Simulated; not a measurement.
**KI: the effect of functional**

Crystal: KI.

```
CELL_PARAMETERS angstrom
0.00000 3.53277 3.53277
3.53277 0.00000 3.53277
3.53277 3.53277 0.00000
ATOMIC_POSITIONS crystal
I 0.50000 0.50000 0.50000
K 0.00000 0.00000 0.00000
```

Alike in all runs:

```yaml
Program: an electronic-structure code
Task: band structure
Potentials_or_basis: all-electron LAPW, scalar-relativistic
Cutoff: 116 eV (chosen from the basis error)
Basis_error_allowed: 0.001 eV/atom
k_mesh: 7 × 7 × 7
Occupations: fermi-dirac, width 0.05 eV
Spin: no spin polarisation
```

**Question.** One run gave: gap on the mesh 3.60 eV; pressure -1.3 GPa. Which functional did it use?
A. r2SCAN
B. LDA
C. PBEsol

**Answer.** B.

| functional | gap on the mesh (eV) | pressure (GPa) |
| --- | --- | --- |
| PBEsol | 3.82 | -0.3 |
| LDA | 3.60 | -1.3 |
| r2SCAN | 4.61 | 0.1 |

Caveats: spin-orbit coupling is left out, which moves the levels of the heavy elements.

Wall times with 2 atoms in the input: LDA band structure, 7.8 s; PBEsol band structure, 9 s; r2SCAN band structure, 10 s. They ran on one thread of Arm Neoverse V1. The times give a sense of scale, and aren't a controlled comparison. The hosts were shared, and the program was a development build.
